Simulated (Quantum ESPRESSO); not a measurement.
# ZrS (Fm-3m) in Quantum ESPRESSO: single point with PBE

Aim: the single point of ZrS with PBE.

Everything below comes from runs of Quantum ESPRESSO 7.5. Logs are shortened: lines on timing, memory, paths and dates and some standing lists are left out, and cuts for length are marked.

### 1 Starting point

Symmetry: Fm-3m, No. 225, cubic system. The conventional cell has a = 5.250 Å, b = 5.250 Å, c = 5.250 Å, α = 90.00°, β = 90.00°, γ = 90.00°. Zr (site symmetry m-3m) has 6 S at 2.62 Å as nearest neighbours. S (site symmetry m-3m) has 6 Zr at 2.62 Å as nearest neighbours.

### 2 Single point, PBE

Input file run.py:

```python
import numpy as np
from ase.calculators.espresso import Espresso, EspressoProfile
from ase.io import read

atoms = read('POSCAR')

input_data = {
    'control': {'calculation': 'scf', 'prefix': 'pwscf', 'outdir': './tmp', 'tprnfor': True, 'tstress': True, 'disk_io': 'nowf'},
    'system': {'ecutwfc': 55.0, 'ecutrho': 440.0, 'nbnd': 15, 'occupations': 'smearing', 'smearing': 'fd', 'degauss': 0.00367493},
    'electrons': {'conv_thr': 4e-10, 'electron_maxstep': 120, 'mixing_beta': 0.5},
}
pseudopotentials = {'Zr': 'Zr_pbe_v1.uspp.F.UPF', 'S': 's_pbe_v1.4.uspp.F.UPF'}
profile = EspressoProfile(command='pw.x', pseudo_dir='pseudo')
atoms.calc = Espresso(profile=profile, input_data=input_data, pseudopotentials=pseudopotentials, kpts=(9, 9, 9), koffset=(0, 0, 0))

print(f'energy {atoms.get_potential_energy():.8f} eV')
print('forces (eV/A)')
print(np.round(atoms.get_forces(), 6))
print('stress (eV/A^3, Voigt)')
print(np.round(atoms.get_stress(), 8))
print(f'Fermi level {atoms.calc.get_fermi_level():.4f} eV')
```

Input file POSCAR:

```
ZrS
1.0
    0.0000000000      2.6250000000      2.6250000000
    2.6250000000      0.0000000000      2.6250000000
    2.6250000000      2.6250000000      0.0000000000
Zr S
1 1
Direct
    0.0000000000      0.0000000000      0.0000000000
    0.5000000000      0.5000000000      0.5000000000
```

Potentials or basis: SSSP 1.3 efficiency PBE.

The run is started by

```sh
OMP_NUM_THREADS=1 python run.py
```

Log:

```text
energy -1679.70367943 eV
forces (eV/A)
[[-0. -0.  0.]
 [ 0.  0. -0.]]
stress (eV/A^3, Voigt)
[0.01103625 0.01103625 0.01103625 0.         0.         0.        ]
Fermi level 14.6607 eV
```

espresso.pwi:

```text
&CONTROL
   calculation      = 'scf'
   tstress          = .true.
   tprnfor          = .true.
   outdir           = './tmp'
   prefix           = 'pwscf'
   disk_io          = 'nowf'
   pseudo_dir       = 'pseudo'
/
&SYSTEM
   nbnd             = 15
   ecutwfc          = 55.0
   ecutrho          = 440.0
   occupations      = 'smearing'
   degauss          = 0.00367493
   smearing         = 'fd'
   ntyp             = 2
   nat              = 2
   ibrav            = 0
/
&ELECTRONS
   electron_maxstep = 120
   conv_thr         = 4e-10
   mixing_beta      = 0.5
/
&IONS
/
&CELL
/
&FCP
/
&RISM
/
ATOMIC_SPECIES
Zr 91.224 Zr_pbe_v1.uspp.F.UPF
S 32.06 s_pbe_v1.4.uspp.F.UPF

K_POINTS automatic
9 9 9  0 0 0

CELL_PARAMETERS angstrom
0.00000000000000 2.62500000000000 2.62500000000000
2.62500000000000 0.00000000000000 2.62500000000000
2.62500000000000 2.62500000000000 0.00000000000000

ATOMIC_POSITIONS angstrom
Zr 0.0000000000 0.0000000000 0.0000000000  
S 2.6250000000 2.6250000000 2.6250000000
```

espresso.pwo:

```text
This program is part of the open-source Quantum ESPRESSO suite
     for quantum simulation of materials; please cite
         "P. Giannozzi et al., J. Phys.:Condens. Matter 21 395502 (2009);
         "P. Giannozzi et al., J. Phys.:Condens. Matter 29 465901 (2017);
         "P. Giannozzi et al., J. Chem. Phys. 152 154105 (2020);
     in publications or presentations arising from this work. More details at

Warning: card &CELL ignored
Warning: card &FCP ignored
Warning: card &RISM ignored

     Message from routine setup:
     using ibrav=0 with symmetry is DISCOURAGED, use correct ibrav instead

     G-vector sticks info
     --------------------
     sticks:   dense  smooth     PW     G-vecs:    dense   smooth      PW
     Sum        1495     745    235                38157    13539    2277

     Using Slab Decomposition

     bravais-lattice index     =            0
     lattice parameter (alat)  =       7.0153  a.u.
     unit-cell volume          =     244.1263 (a.u.)^3
     number of atoms/cell      =            2
     number of atomic types    =            2
     number of electrons       =        18.00
     number of Kohn-Sham states=           15
     kinetic-energy cutoff     =      55.0000  Ry
     charge density cutoff     =     440.0000  Ry
     scf convergence threshold =      4.0E-10
     mixing beta               =       0.5000
     number of iterations used =            8  plain     mixing
     Exchange-correlation=  SLA  PW   PBX  PBC
                           (   1   4   3   4   0   0   0)

     celldm(1)=   7.015250  celldm(2)=   0.000000  celldm(3)=   0.000000
     celldm(4)=   0.000000  celldm(5)=   0.000000  celldm(6)=   0.000000

     crystal axes: (cart. coord. in units of alat)
               a(1) = (   0.000000   0.707107   0.707107 )
               a(2) = (   0.707107   0.000000   0.707107 )
               a(3) = (   0.707107   0.707107   0.000000 )

     reciprocal axes: (cart. coord. in units 2 pi/alat)
               b(1) = ( -0.707107  0.707107  0.707107 )
               b(2) = (  0.707107 -0.707107  0.707107 )
               b(3) = (  0.707107  0.707107 -0.707107 )

     PseudoPot. # 1 for Zr read from file:
     Zr_pbe_v1.uspp.F.UPF
     Pseudo is Ultrasoft + core correction, Zval = 12.0
     Generated by new atomic code, or converted to UPF format
     Using radial grid of  887 points,  6 beta functions with:
                l(1) =   0
                l(2) =   0
                l(3) =   1
                l(4) =   1
                l(5) =   2
                l(6) =   2
     Q(r) pseudized with  6 coefficients,  rinner =    1.200   1.200   1.200
                                                       1.200   1.200

     PseudoPot. # 2 for S  read from file:
     s_pbe_v1.4.uspp.F.UPF
     Pseudo is Ultrasoft + core correction, Zval =  6.0
     Generated by new atomic code, or converted to UPF format
     Using radial grid of  907 points,  6 beta functions with:
                l(1) =   0
                l(2) =   0
                l(3) =   1
                l(4) =   1
                l(5) =   2
                l(6) =   2
     Q(r) pseudized with  8 coefficients,  rinner =    1.300   1.300   1.300
                                                       1.300   1.300

     atomic species   valence    mass     pseudopotential
     Zr               12.00    91.22400     Zr( 1.00)
     S                 6.00    32.06000     S ( 1.00)

     48 Sym. Ops., with inversion, found

   Cartesian axes

     site n.     atom                  positions (alat units)
         1        Zr     tau(   1) = (   0.0000000   0.0000000   0.0000000  )
         2        S      tau(   2) = (   0.7071068   0.7071068   0.7071068  )

     number of k points=    35  Fermi-Dirac smearing, width (Ry)=  0.0037
                       cart. coord. in units 2pi/alat
        k(    1) = (   0.0000000   0.0000000   0.0000000), wk =   0.0027435
        k(    2) = (   0.0785674   0.0785674  -0.0785674), wk =   0.0219479
        k(    3) = (   0.1571348   0.1571348  -0.1571348), wk =   0.0219479
        k(    4) = (   0.2357023   0.2357023  -0.2357023), wk =   0.0219479
        k(    5) = (   0.3142697   0.3142697  -0.3142697), wk =   0.0219479
        k(    6) = (   0.1571348   0.0000000  -0.0000000), wk =   0.0164609
[... 27 lines left out ...]
        k(   34) = (  -0.0000000  -0.4714045   0.6285394), wk =   0.0658436
        k(   35) = (  -0.0785674  -0.3928371   0.7071068), wk =   0.0658436

     Dense  grid:    38157 G-vectors     FFT dimensions: (  48,  48,  48)

     Smooth grid:    13539 G-vectors     FFT dimensions: (  36,  36,  36)

     Initial potential from superposition of free atoms

     starting charge      17.9978, renormalised to      18.0000

     negative rho (up, down):  6.110E-02 0.000E+00
     Starting wfcs are   17 randomized atomic wfcs

     Self-consistent Calculation

     iteration #  1     ecut=    55.00 Ry     beta= 0.50
     Davidson diagonalization with overlap
     ethr =  1.00E-02,  avg # of iterations =  4.1

     Threshold (ethr) on eigenvalues was too large:
     Diagonalizing with lowered threshold

     Davidson diagonalization with overlap
     ethr =  1.94E-04,  avg # of iterations =  3.9

     negative rho (up, down):  6.130E-02 0.000E+00

     total energy              =    -123.44362235 Ry
     estimated scf accuracy    <       0.04048554 Ry

     iteration #  2     ecut=    55.00 Ry     beta= 0.50
     Davidson diagonalization with overlap
     ethr =  2.25E-04,  avg # of iterations =  2.0

     negative rho (up, down):  6.147E-02 0.000E+00

     total energy              =    -123.45491557 Ry
     estimated scf accuracy    <       0.00579857 Ry

     iteration #  3     ecut=    55.00 Ry     beta= 0.50
     Davidson diagonalization with overlap
     ethr =  3.22E-05,  avg # of iterations =  1.9

     negative rho (up, down):  6.161E-02 0.000E+00

     total energy              =    -123.45591453 Ry
     estimated scf accuracy    <       0.00048468 Ry

     iteration #  4     ecut=    55.00 Ry     beta= 0.50
     Davidson diagonalization with overlap
     ethr =  2.69E-06,  avg # of iterations =  4.0
[... 19 lines left out ...]
     negative rho (up, down):  6.150E-02 0.000E+00

     total energy              =    -123.45595400 Ry
     estimated scf accuracy    <       0.00000057 Ry

     iteration #  7     ecut=    55.00 Ry     beta= 0.50
     Davidson diagonalization with overlap
     ethr =  1.54E-09,  avg # of iterations =  2.3

     negative rho (up, down):  6.149E-02 0.000E+00

     total energy              =    -123.45595414 Ry
     estimated scf accuracy    <          9.7E-09 Ry

     iteration #  8     ecut=    55.00 Ry     beta= 0.50
     Davidson diagonalization with overlap
     ethr =  5.36E-11,  avg # of iterations =  2.0

     negative rho (up, down):  6.149E-02 0.000E+00

     End of self-consistent calculation

          k = 0.0000 0.0000 0.0000 (  1687 PWs)   bands (ev):

   -35.3176 -13.2828 -13.2828 -13.2828  -1.1556  11.1541  11.1541  11.1541
    13.3661  13.3661  13.3661  14.0357  14.0357  16.5636  21.9169

          k = 0.0786 0.0786-0.0786 (  1705 PWs)   bands (ev):

   -35.3146 -13.3245 -13.2864 -13.2864  -1.0025  10.3144  10.6152  10.6152
    13.6243  13.6243  13.6612  14.7959  14.7959  17.2466  22.3985

          k = 0.1571 0.1571-0.1571 (  1678 PWs)   bands (ev):

   -35.3070 -13.4277 -13.2953 -13.2953  -0.5919   8.8612   9.7685   9.7685
    14.1001  14.2554  14.2554  16.3946  16.3946  18.5850  22.7911

          k = 0.2357 0.2357-0.2357 (  1670 PWs)   bands (ev):

   -35.2983 -13.5416 -13.3054 -13.3054  -0.0698   7.5750   9.1193   9.1193
    14.7784  15.1652  15.1652  18.1994  18.1994  18.7156  22.6015

          k = 0.3143 0.3143-0.3143 (  1685 PWs)   bands (ev):

   -35.2926 -13.6141 -13.3120 -13.3120   0.3202   6.8013   8.7795   8.7795
    15.8550  16.0160  16.0160  17.3118  19.7809  19.7809  20.9800

          k = 0.1571 0.0000-0.0000 (  1695 PWs)   bands (ev):

   -35.3136 -13.3220 -13.2953 -13.2953  -0.9617   9.7722  10.8050  10.8050
    13.0325  14.1314  14.1314  14.1551  15.1431  17.6916  22.5825

          k = 0.2357 0.0786-0.0786 (  1680 PWs)   bands (ev):
[... 124 lines left out ...]
          k =-0.0000-0.3143 0.4714 (  1675 PWs)   bands (ev):

   -35.2885 -13.5235 -13.4238 -13.3378   0.0702   7.6286   8.9447   9.0228
    14.4936  15.7733  16.2598  16.4460  18.8405  20.4031  21.8054

          k =-0.0786-0.5500 0.7071 (  1676 PWs)   bands (ev):

   -35.2846 -13.5298 -13.4048 -13.3897  -0.1827   8.3548   9.4690   9.5414
    12.4545  15.8148  16.6312  17.0439  17.7237  18.8281  22.3846

          k =-0.0000-0.4714 0.6285 (  1682 PWs)   bands (ev):

   -35.2839 -13.5055 -13.4503 -13.3831  -0.0648   8.5774   8.6400   9.2823
    13.3655  16.0425  16.5636  16.9922  17.2028  20.2255  22.2486

          k =-0.0786-0.3928 0.7071 (  1685 PWs)   bands (ev):

   -35.2843 -13.4946 -13.4521 -13.3910  -0.0048   8.3096   8.8830   8.9041
    14.2845  15.2180  16.4972  17.0248  17.3393  21.5282  22.2594

     the Fermi energy is    14.6607 ev

!    total energy              =    -123.45595415 Ry
     estimated scf accuracy    <          1.4E-11 Ry
     smearing contrib. (-TS)   =      -0.00087980 Ry
     internal energy E=F+TS    =    -123.45507435 Ry

     The total energy is F=E-TS. E is the sum of the following terms:
     one-electron contribution =     -13.57579019 Ry
     hartree contribution      =      15.53576431 Ry
     xc contribution           =     -26.41388373 Ry
     ewald contribution        =     -99.00116474 Ry

     convergence has been achieved in   8 iterations

     negative rho (up, down):  6.149E-02 0.000E+00

     Forces acting on atoms (cartesian axes, Ry/au):

     atom    1 type  1   force =    -0.00000000   -0.00000000    0.00000000
     atom    2 type  2   force =     0.00000000    0.00000000   -0.00000000

     Total force =     0.000000     Total SCF correction =     0.000000

     Computing stress (Cartesian axis) and pressure

     negative rho (up, down):  6.149E-02 0.000E+00
          total   stress  (Ry/bohr**3)                   (kbar)     P=      -17.68
  -0.00012020  -0.00000000  -0.00000000          -17.68       -0.00       -0.00
  -0.00000000  -0.00012020  -0.00000000           -0.00      -17.68       -0.00
  -0.00000000  -0.00000000  -0.00012020           -0.00       -0.00      -17.68

=------------------------------------------------------------------------------=
   JOB DONE.
=------------------------------------------------------------------------------=
```

Wall time 24 s (1 thread of Arm Neoverse V1, shared host); peak memory 0.17 GiB.

Results:

| Quantity | Value |
| --- | --- |
| Free energy | -1679.7038 eV |
| Pressure | -1.8 GPa |
| Band gap on the k mesh | none (metal or under the smearing width) |

### 3 For comparison

An earlier run on the cell as given: functional PBE; potentials or basis SSSP 1.3 efficiency PBE; cutoff 748 eV; density cutoff 5987 eV; k mesh 9 × 9 × 9; occupations fermi-dirac, width 0.05 eV; no spin polarisation.

* Pressure: -1.8 GPa
* Band gap on the k mesh: none (metal or under the smearing width)
